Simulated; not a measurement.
**AlPt3: structure and electronic properties**

Aim: for AlPt3, find the equilibrium cell.

Program: an electronic-structure code. Level of theory: DFT PBE, scalar-relativistic, plane waves, PAW. These are calculated values, not measurements.

## (1) The starting structure

The structure is tetragonal, space group P4/mbm (No. 127). The conventional cell has a = 5.482 Å, b = 5.482 Å, c = 7.857 Å, α = 90.00°, β = 90.00°, γ = 90.00°. Al (site symmetry 2mm) has 10 Pt at 2.54 to 2.76 Å as nearest neighbours. Around Pt (site symmetry m2m) lie 4 Al at 2.61 to 2.76 Å and 8 Pt at 2.74 to 2.78 Å. Pt (site symmetry 4) has 4 Al at 2.74 Å and 8 Pt at 2.78 Å as nearest neighbours. Pt (site symmetry m2m) is surrounded by 2 Al at 2.54 Å and 9 Pt at 2.78 to 2.95 Å.

As a file:

```xyz
16
Lattice="5.4824 0.0000 0.0000 0.0000 5.4824 0.0000 0.0000 0.0000 7.8565" Properties=species:S:1:pos:R:3 pbc="T T T"
Al    2.7412    0.0000    1.8561
Al    0.0000    2.7412    6.0004
Al    0.0000    2.7412    1.8561
Al    2.7412    0.0000    6.0004
Pt    1.3002    4.0414    0.0000
Pt    0.0000    0.0000    1.9957
Pt    3.7835    1.0423    3.9283
Pt    1.0423    1.6989    3.9283
Pt    4.1822    1.4410    0.0000
Pt    4.4401    3.7835    3.9283
Pt    1.6989    4.4401    3.9283
Pt    4.0414    4.1822    0.0000
Pt    2.7412    2.7412    1.9957
Pt    0.0000    0.0000    5.8608
Pt    1.4410    1.3002    0.0000
Pt    2.7412    2.7412    5.8608
```

The structure comes from the Materials Project (structure only).

## (2) A first look at the start

Input file input.yaml:

```yaml
crystal:
  lattice:
    - [5.4824030601, 0.0, 0.0]
    - [0.0, 5.4824030601, 0.0]
    - [0.0, 0.0, 7.8565069301]
  atoms:
    - { symbol: Al, position: [0.5, 0.0, 0.23624845] }
    - { symbol: Al, position: [0.0, 0.5, 0.76375155] }
    - { symbol: Al, position: [0.0, 0.5, 0.23624845] }
    - { symbol: Al, position: [0.5, 0.0, 0.76375155] }
    - { symbol: Pt, position: [0.23715335, 0.73715335, 0.0] }
    - { symbol: Pt, position: [0.0, 0.0, 0.25401915] }
    - { symbol: Pt, position: [0.69010901, 0.19010901, 0.5] }
    - { symbol: Pt, position: [0.19010901, 0.30989099, 0.5] }
    - { symbol: Pt, position: [0.76284665, 0.26284665, 0.0] }
    - { symbol: Pt, position: [0.80989099, 0.69010901, 0.5] }
    - { symbol: Pt, position: [0.30989099, 0.80989099, 0.5] }
    - { symbol: Pt, position: [0.73715335, 0.76284665, 0.0] }
    - { symbol: Pt, position: [0.5, 0.5, 0.25401915] }
    - { symbol: Pt, position: [0.0, 0.0, 0.74598085] }
    - { symbol: Pt, position: [0.26284665, 0.23715335, 0.0] }
    - { symbol: Pt, position: [0.5, 0.5, 0.74598085] }
basis:
  ecutwfc: 420
kpoints:
  mp_grid: { grid: [4, 4, 2] }
hamiltonian:
  xc: pbe
scf:
  occupations: { method: gaussian, width: 0.1 }
output:
  forces: true
  stress: true
  eigenvalues: true
```

Run with:

```bash
$ dft run input.yaml --threads 4 --pin off --max-ram 10240MiB --backend cpu --events-out ev --progress --plain --runs-dir out
```

What it wrote (excerpt; [...] marks lines left out):

```text
[...]
SCF converged after 7 iterations
Free energy (F): -152437.376924 eV
[...]
E sigma→0 (E₀):  -152437.350579 eV
Entropy (-TS):   -0.052690 eV (-3.293 meV/atom)
Fermi energy:    20.154261 eV
[...]
--- Forces (eV/Å), atoms counted from 1 ---
  atom   1  Al     0.00000000     0.00000000     0.00983878
  atom   2  Al     0.00000000     0.00000000    -0.00983878
  atom   3  Al     0.00000000     0.00000000     0.00983878
  atom   4  Al     0.00000000     0.00000000    -0.00983878
  atom   5  Pt     0.02038268     0.02038268     0.00000000
  atom   6  Pt     0.00000000     0.00000000    -0.04767607
  atom   7  Pt    -0.02618598    -0.02618598     0.00000000
  atom   8  Pt    -0.02618598     0.02618598     0.00000000
[...]
--- Stress (GPa, compression-positive) ---
        5.070210       0.000000       0.000000
        0.000000       5.070210       0.000000
        0.000000       0.000000       5.535138
  P = ⅓ Tr σ = 5.2252 GPa (52.252 kbar)
--- Band table (eV; the first three rows and the last of 12) ---
[...]
```

It took 5 s on 4 threads of Arm Neoverse V1, shared host; peak memory 0.99 GiB.

Read-out: pressure 5.2 GPa, largest force 0.05 eV/Å, gap on this mesh none (metal). By this gap the next run takes a mesh of 8×8×6.

## (3) Relaxing cell and atoms

Edit input.yaml of step 2 so:

```diff
@@ -25,3 +25,3 @@
 kpoints:
-  mp_grid: { grid: [4, 4, 2] }
+  mp_grid: { grid: [8, 8, 6] }
 hamiltonian:
@@ -34 +34,6 @@
   eigenvalues: true
+relax:
+  adjacent_minimum: "off"
+  f_tol: 0.005
+  max_steps: 80
+  cell: { stress_tol: 0.05 }
```

Run with:

```bash
$ dft run input.yaml --threads 4 --pin off --max-ram 10240MiB --backend cpu --events-out ev --progress --plain --runs-dir out
```

What it wrote:

```text
Warning: RAYON_NUM_THREADS=4 ignored (pool sized by the plan → 4); use --threads N
Engine: dft, aarch64-unknown-linux-gnu
Pseudopotentials: kind: paw
Pseudopotential: Al, paw, valence charge 3, recommended cutoff 420 eV (normal), Al.paw
Pseudopotential: Pt, paw, valence charge 18, recommended cutoff 420 eV (normal), Pt.paw
Functional definition: PBE
  parameter kappa = 0.804
  parameter beta = 0.06672455060314922
  exchange = pbe_x(kappa = kappa, mu = beta*pi^2/3)
  correlation = pbe_c(beta = beta)
Crystal: 16 atoms, lattice volume = 236.141 Å³
Basis set: ecut = 420 eV, 4583 PW (Γ), exchange–correlation on 80×80×108 points (8 copies of the dense FFT grid, shifted against one another)
Bands: 137, of which v1, the nominal top of the filled ones, is band 114 counted from 1 (113 counted from 0)
Symmetry: 16 space group operations
Space group: P4/mbm (ITA 127), of the structure as read, at distance tolerance 6.2e-5 Å
k-points: 60 of 384
Non-local potential: Al, projectors of the file, l = 0: 2, l = 1: 2, l = 2: 1
Non-local potential: Pt, projectors of the file, l = 0: 3, l = 1: 2, l = 2: 2, l = 3: 1
PAW form: soft (Blöchl's): semilocal exchange-correlation on the pseudo side does not see the compensation charge
PAW one-centre angular grid: Al, 110 points (default); XC on 64 Gauss nodes
PAW one-centre angular grid: Pt, 590 points (default); XC on 64 Gauss nodes
Initial density: superposition of atomic densities (neutral atoms: chi_scale 0, normalization atom), corrected by the library's trained network
Initial wavefunctions: pseudopotential atomic-orbital guess
Functional: x = pbe(κ = 0.804, μ = 0.2195149727645171), c = pbe(β = 0.06672455060314922)
SCF iter   1: F=—  HF=-152437.279697 eV  |F-HF|=—  |Δ(HF+E_count)|=         —  Δρ=6.18e-3  dr2=7.54e-2  ethr=1.77e-3  ⟨swp⟩=5.0  Hψ=28444  notcnv=0  defer=344
preconditioner: auto → Kerker (q_TF=auto, 2.712 Å⁻¹)  [metal: Δε(μ)=0.017 eV  Ē_g=8.155 eV  σ=0.100 eV  W_gap=0.09  n_scr=90 (ndim 8)  ℏωp=27.8 eV  f_vac=0.000  D(μ)=8.84/eV (n_scr^D=66)]
SCF iter   2: F=—  HF=-152437.277054 eV  |F-HF|=—  |Δ(HF+E_count)|=   2.64e-3  Δρ=3.37e-3  dr2=2.59e-2  ethr=3.31e-5  ⟨swp⟩=2.0  Hψ=10182  notcnv=0  defer=384
SCF iter   3: F=—  HF=-152437.274223 eV  |F-HF|=—  |Δ(HF+E_count)|=   2.83e-3  Δρ=5.26e-4  dr2=9.84e-4  ethr=1.14e-5  ⟨swp⟩=2.0  Hψ=11204  notcnv=0  defer=384
SCF iter   4: F=—  HF=-152437.273946 eV  |F-HF|=—  |Δ(HF+E_count)|=   2.77e-4  Δρ=1.39e-4  dr2=1.14e-4  ethr=4.31e-7  ⟨swp⟩=2.0  Hψ=11130  notcnv=0  defer=384
SCF iter   5: F=—  HF=-152437.273922 eV  |F-HF|=—  |Δ(HF+E_count)|=   2.40e-5  Δρ=4.80e-5  dr2=4.97e-6  ethr=4.99e-8  ⟨swp⟩=2.0  Hψ=11215  notcnv=0  defer=384
SCF iter   6: F=—  HF=-152437.273836 eV  |F-HF|=—  |Δ(HF+E_count)|=   8.65e-5  Δρ=8.85e-6  dr2=3.62e-7  ethr=2.18e-9  ⟨swp⟩=2.0  Hψ=11096  notcnv=0  defer=384
SCF iter   7: F=-152437.273835 eV  HF=-152437.273836 eV  |F-HF|=3.02e-8  |Δ(HF+E_count)|=   3.08e-8  Δρ=2.44e-6  dr2=3.84e-8  ethr=4.39e-11  ⟨swp⟩=8.1  Hψ=32009  notcnv=0
SCF 1 converged in 7 iterations: F = -152437.273835 eV  dr2 = 3.84e-8
relax step   1: F+E_penalty+E_count = -152437.27383550 eV  Δ(F+E_penalty+E_count) = +0.000e0 eV  max|allowed force component| = 2.746e-2 eV/Å  Δτ_max = 0.0000 Å  P = +5.160 GPa  Ω = 236.141 Å³  (7 SCF iters, dr2 threshold 1.00e-7 eV, accepted)
[... 13 lines left out ...]
relax step   2: F+E_penalty+E_count = -152437.22134090 eV  Δ(F+E_penalty+E_count) = +5.249e-2 eV  max|allowed force component| = 4.675e-2 eV/Å  Δτ_max = 0.0227 Å  P = -5.742 GPa  Ω = 248.395 Å³  energy of the carried Pulay correction = -5.628e-3 eV  (6 SCF iters, dr2 threshold 1.60e-6 eV, rejected (line search))
[... 14 lines left out ...]
relax step   3: F+E_penalty+E_count = -152437.35629009 eV  Δ(F+E_penalty+E_count) = -8.245e-2 eV  max|allowed force component| = 2.120e-2 eV/Å  Δτ_max = 0.0069 Å  P = +0.066 GPa  Ω = 241.352 Å³  energy of the carried Pulay correction = -2.429e-3 eV  (9 SCF iters, accepted)
[... 10 lines left out ...]
relax step   4: F+E_penalty+E_count = -152437.35776633 eV  Δ(F+E_penalty+E_count) = -1.476e-3 eV  max|allowed force component| = 1.767e-2 eV/Å  Δτ_max = 0.0212 Å  P = +0.060 GPa  Ω = 241.371 Å³  energy of the carried Pulay correction = -2.437e-3 eV  (6 SCF iters, dr2 threshold 2.37e-7 eV, accepted)
[... 12 lines left out ...]
relax step   5: F+E_penalty+E_count = -152437.35817304 eV  Δ(F+E_penalty+E_count) = -4.067e-4 eV  max|allowed force component| = 3.903e-3 eV/Å  Δτ_max = 0.0047 Å  P = +0.007 GPa  Ω = 241.402 Å³  energy of the carried Pulay correction = -2.451e-3 eV  (6 SCF iters, dr2 threshold 1.05e-7 eV, accepted)
[... 17 lines left out ...]
relax step   6: F+E_penalty+E_count = -152437.36055545 eV  Δ(F+E_penalty+E_count) = -2.382e-3 eV  max|allowed force component| = 3.914e-3 eV/Å  Δτ_max = 0.0000 Å  P = +0.004 GPa  Ω = 241.402 Å³  stress off target by 1.63e-2 GPa  SCF on the basis re-selected at this cell (its energy is not comparable with the rows above)  (9 SCF iters)
basis re-selected at this cell: Δ(F+E_penalty+E_count) = -2.382e-3 eV, ΔP = -0.003 GPa vs the last step (what re-selecting the basis moved, of the pressure what is left beyond the Pulay correction that the steps carried, after the strain that the cell walked since its last selection, with what the two solves' SCF thresholds leave and, on support functions, any second-order correction that the steps lacked; it is no measure of the basis error at this ecutwfc). This SCF's stress stands 1.63e-2 GPa from its target on what of the cell is left free (relax.cell.stress_tol is 5.00e-2 GPa) and its largest allowed force component is 3.91e-3 eV/Å (relax.f_tol is 5.00e-3 eV/Å): within both
SCF converged after 9 iterations
Free energy (F): -152437.360555 eV
Harris-Foulkes:  -152437.360555 eV  (|F-HF|=2.91e-11)
Internal energy: -152437.315103 eV  (E = F + TS)
E sigma→0 (E₀):  -152437.337829 eV
Entropy (-TS):   -0.045452 eV (-2.841 meV/atom)
Fermi energy:    19.521426 eV
--- Per-component energies (eV) ---
  E_band       = -2176.387314
  E_kinetic    = 7757.149425
  E_local      = -22340.524130  (includes V_loc(G=0)·N_el)
  E_nonlocal   = 2428.198871
  E_hartree    = 8608.494025
  E_xc         = -3309.981978
  E_vxc        = -3762.933758  (∫ρ·V_xc dr)
  E_paw        = -115315.554793  (= ΣΔE_a)
  E_vpaw       = -3475.268237  (= ΣTr[D̂ρ^β])
  E_aug_tail   = 0.002459  (compensation charges beyond the density's cutoff)
  E_ewald      = -30265.098981
  E_smearing   = -0.045452  (= −TS)
  E_closure    = 0.000000  (closes the sum)
  Σ components = -152437.360555   (vs F -152437.360555, Δ=0.00e0)
--- Forces (eV/Å), atoms counted from 1 ---
  atom   1  Al    -0.00000000     0.00000000    -0.00045128
  atom   2  Al     0.00000000     0.00000000     0.00045128
  atom   3  Al     0.00000000     0.00000000    -0.00045128
  atom   4  Al     0.00000000    -0.00000000     0.00045128
  atom   5  Pt     0.00089563     0.00089563     0.00000000
  atom   6  Pt     0.00000000     0.00000000     0.00080442
  atom   7  Pt     0.00391369     0.00391369     0.00000000
  atom   8  Pt     0.00391369    -0.00391369     0.00000000
  atom   9  Pt    -0.00089563    -0.00089563     0.00000000
  atom  10  Pt    -0.00391369     0.00391369     0.00000000
  atom  11  Pt    -0.00391369    -0.00391369     0.00000000
  atom  12  Pt     0.00089563    -0.00089563     0.00000000
  atom  13  Pt     0.00000000     0.00000000     0.00080442
  atom  14  Pt     0.00000000     0.00000000    -0.00080442
  atom  15  Pt    -0.00089563     0.00089563     0.00000000
  atom  16  Pt     0.00000000     0.00000000    -0.00080442
  max |Σ_I F_I| component: 4.86e-17 eV/Å
--- Stress (GPa, compression-positive) ---
       -0.002378       0.000000       0.000000
        0.000000      -0.002378       0.000000
        0.000000       0.000000       0.016331
  P = ⅓ Tr σ = 0.0039 GPa (0.039 kbar)
--- Band table (eV; the first three rows and the last of 60) ---
  k-point 0: bands = ["-78.9185", "-78.9061", "-78.9061", "-78.8944", "-78.7752", "-78.7605", "-78.7605", "-78.7557", "-78.7556", "-78.7556", "-78.7544", "-78.7506", "-33.3269", "-33.2903", "-33.2691", "-33.2691", "-33.2265", "-33.1871", "-33.1871", "-33.1300", "-33.1185", "-33.1006", "-33.0928", "-33.0928", "-33.0892", "-33.0664", "-33.0664", "-33.0311", "-33.0311", "-33.0138", "-33.0086", "-32.9989", "-32.9970", "-32.9953", "-32.9783", "-32.9783", "-32.9769", "-32.9769", "-32.9374", "-32.9374", "-32.9013", "-32.8958", "-32.8958", "-32.8921", "-32.8852", "-32.8785", "-32.8564", "-32.8564", "9.0806", "11.6514", "11.7545", "11.8567", "12.7031", "12.7853", "13.1186", "13.1186", "13.2909", "13.6360", "13.6360", "13.6649", "13.9239", "13.9239", "13.9665", "14.0378", "14.0896", "14.3406", "14.6685", "14.6685", "14.8848", "15.1602", "15.1602", "15.1795", "15.2660", "15.6680", "15.6680", "15.7782", "15.8438", "15.8438", "15.8543", "16.1925", "16.2892", "16.3332", "16.3332", "16.6283", "16.8604", "16.9469", "16.9469", "16.9831", "17.0474", "17.0474", "17.1190", "17.1429", "17.2150", "17.2476", "17.3775", "17.4456", "17.4945", "17.4945", "17.5582", "17.5582", "17.6207", "17.6947", "17.7338", "17.7338", "18.2210", "18.2294", "18.4712", "18.5114", "18.8711", "18.8711", "19.0258", "19.1827", "19.3085", "19.7587", "20.0247", "20.0247", "20.0476", "20.7522", "20.7522", "20.8464", "21.2079", "21.2079", "22.9303", "23.5995", "23.8019", "23.8019", "24.5136", "24.6621", "24.6621", "25.3499", "25.9171", "25.9171", "26.0029", "26.1886", "26.5763", "26.8352", "26.8373"]
[... 3 lines left out ...]
--- Relaxed structure (5 steps of the walk, 4 accepted, 1 SCFs on fresh bases) ---
  F+E_penalty+E_count = -152437.36055545 eV   max|allowed force component| = 3.914e-3 eV/Å   (the final SCF, on the basis selected at the relaxed cell)
  cell:  # Å, volume = 241.4016 Å³
    - [5.512192247175559, 0.0, 0.0]
    - [0.0, 5.512192247175559, 0.0]
    - [0.0, 0.0, 7.944954049173877]
  atoms:
    - { symbol: Al, position: [0.5, 2.1269694753060338e-35, 0.23756904584780475] }
    - { symbol: Al, position: [3.491706902629297e-20, 0.5, 0.7624309541521952] }
    - { symbol: Al, position: [3.491706902629298e-20, 0.5, 0.23756904584780475] }
    - { symbol: Al, position: [0.5, 3.705043602145994e-36, 0.7624309541521952] }
    - { symbol: Pt, position: [0.23349754285187907, 0.7334975428518793, 3.450013416050358e-21] }
    - { symbol: Pt, position: [3.4917069026293054e-20, -8.645101738340654e-36, 0.25364743386005023] }
    - { symbol: Pt, position: [0.6909345794291282, 0.19093457942912812, 0.5] }
    - { symbol: Pt, position: [0.19093457942912812, 0.30906542057087183, 0.5] }
    - { symbol: Pt, position: [0.7665024571481208, 0.26650245714812093, 3.450013416050358e-21] }
    - { symbol: Pt, position: [0.8090654205708722, 0.6909345794291282, 0.5] }
    - { symbol: Pt, position: [0.30906542057087183, 0.8090654205708722, 0.5] }
    - { symbol: Pt, position: [0.7334975428518793, 0.7665024571481208, 3.450013416050358e-21] }
    - { symbol: Pt, position: [0.5, 0.5, 0.25364743386005023] }
    - { symbol: Pt, position: [3.4917069026293066e-20, -1.2761816851836202e-35, 0.7463525661399498] }
    - { symbol: Pt, position: [0.26650245714812093, 0.23349754285187907, 3.450013416050358e-21] }
    - { symbol: Pt, position: [0.5, 0.5, 0.7463525661399498] }
```

Run time: 3.3 min. Hardware: 4 threads of Arm Neoverse V1, shared host; peak memory 1.8 GiB.

Relaxation path:

```
step  energy from step 1 (eV/cell)  largest force component (eV/Å)  pressure (GPa)  volume (Å³)
   1                        0.0000                          0.0275            5.16       236.14
   2                        0.0525                          0.0468           -5.74       248.39
   3                       -0.0825                          0.0212            0.07       241.35
   4                       -0.0839                          0.0177            0.06       241.37
   5                       -0.0843                          0.0039            0.01       241.40
   6                       -0.0867                          0.0039            0.00       241.40
```

Step 1 is the start. Step 6 repeats the geometry before it on a plane-wave basis chosen anew for that cell, so its energy need not be comparable with the rows above. Step 2 was tried and not accepted.

|  | before | after | change |
| --- | --- | --- | --- |
| a (Å) | 5.482 | 5.512 | +0.5 % |
| b (Å) | 5.482 | 5.512 | +0.5 % |
| c (Å) | 7.857 | 7.945 | +1.1 % |
| volume (Å³/atom) | 14.76 | 15.09 | +2.2 % |
| shortest distance (Å) | 2.543 | 2.562 | +0.7 % |
| space group (0.01 Å) | P4/mbm | P4/mbm | same |

The run keeps the 16 symmetry operations of the start, so it could not have lowered the symmetry.

## (4) Results

| quantity | value |
| --- | --- |
| relaxed cell | a = 5.512 Å, b = 5.512 Å, c = 7.945 Å, α = 90.00°, β = 90.00°, γ = 90.00° |
| space group (0.01 Å) | P4/mbm (No. 127) |
| volume | 15.09 Å³/atom |
| formation energy (elements from runs with the same settings, not shown) | -0.69 eV/atom |

The cell grew by 2.2 % in volume on relaxing. The runs treat Pt without spin-orbit coupling.
